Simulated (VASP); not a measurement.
# Al7Au8 (a cell with a defect): single point with PBE

The system is Al7Au8 (a cell with a defect).

```xyz
15
Lattice="6.3368 0.0000 0.0000 0.0000 6.5917 0.0000 -0.3431 0.0000 6.2537" Properties=species:S:1:pos:R:3 pbc="T T T"
Al    1.6269    0.7944    5.7584
Al    4.3439    2.5865    0.6250
Al    5.0784    0.9022    3.3475
Al    0.9913    2.3610    2.6724
Al    4.2267    5.6234    0.5449
Al    4.9735    4.2241    3.3704
Al    1.3546    4.4544    4.2268
Au    2.8995    0.7887    1.8839
Au    3.1196    2.4864    4.4426
Au   -0.0735    0.6964    1.1987
Au    6.0474    2.5422    5.0844
Au    2.8041    4.1681    1.9608
Au    3.2166    6.0121    4.3709
Au    0.0539    4.3154    1.2583
Au    5.9296    5.8842    5.0957
```

```
Program                : VASP 6.6.1
Task                   : single point
Functional             : PBE
Potentials or basis    : VASP PAW PBE potentials, release 64 (Al, Au)
Cutoff                 : 520 eV
k mesh                 : 2 × 2 × 2
Occupations            : fermi-dirac, width 0.05 eV
Spin                   : no spin polarisation
Dipole correction      : no
Further INCAR settings : LREAL = Auto; ALGO = Normal; EDIFF = 1e-07; NBANDS = 68
```

The pressure is 7.2 GPa and the largest force is 0.253 eV/Å. The band gap on the k mesh is none (metal or under the smearing width).

Forces on the atoms (eV/Å):
```
Al  -0.004  0.003 -0.007
Al  -0.039  0.028  0.016
Al   0.007 -0.030 -0.064
Al  -0.007  0.043 -0.038
Al  -0.019 -0.004 -0.012
Al   0.031  0.026 -0.011
Al   0.088 -0.110  0.210
Au  -0.018 -0.010 -0.015
Au   0.043 -0.042  0.002
Au   0.004  0.017 -0.038
Au  -0.059 -0.048 -0.030
Au  -0.018  0.043  0.065
Au  -0.003  0.048 -0.011
Au  -0.011  0.011 -0.041
Au   0.004  0.025 -0.027
```

Stress tensor (GPa, compression positive):
```
 8.16  0.43 -2.31
 0.43  6.92  0.49
-2.31  0.49  6.48
```

Levels at points of the mesh, in eV from the Fermi level:
```tsv
k point	band 52	band 53	band 54	band 55	band 56	band 57
(0.00, 0.00, 0.00)	-1.75	-1.45	-1.23	-1.06	-0.95	-0.51
(0.50, 0.00, 0.00)	-1.37	-0.88	-0.77	-0.25	0.12	1.11
(0.00, 0.50, 0.00)	-1.08	-0.85	-0.73	-0.55	-0.39	-0.04
(0.50, 0.50, 0.00)	-1.65	0.10	0.30	0.68	0.75	0.98
(0.00, 0.00, 0.50)	-1.57	-1.54	-1.02	-0.66	-0.46	0.07
(0.50, 0.00, 0.50)	-2.40	-0.59	-0.49	0.38	1.30	1.49
(0.00, 0.50, 0.50)	-2.07	-0.69	-0.15	0.14	0.29	1.47
(0.50, 0.50, 0.50)	0.41	0.57	0.81	0.89	1.15	1.48
```

Run time: 2.4 min on 1 thread of AMD EPYC 9R45 96-Core Processor (Zen 5), with other jobs on the host, peak memory 0.34 GiB.

Caveat: the k mesh is coarse (spacing up to 0.50 Å⁻¹), so the values aren't converged. The run has no spin-orbit coupling, so splittings on Au are missing.
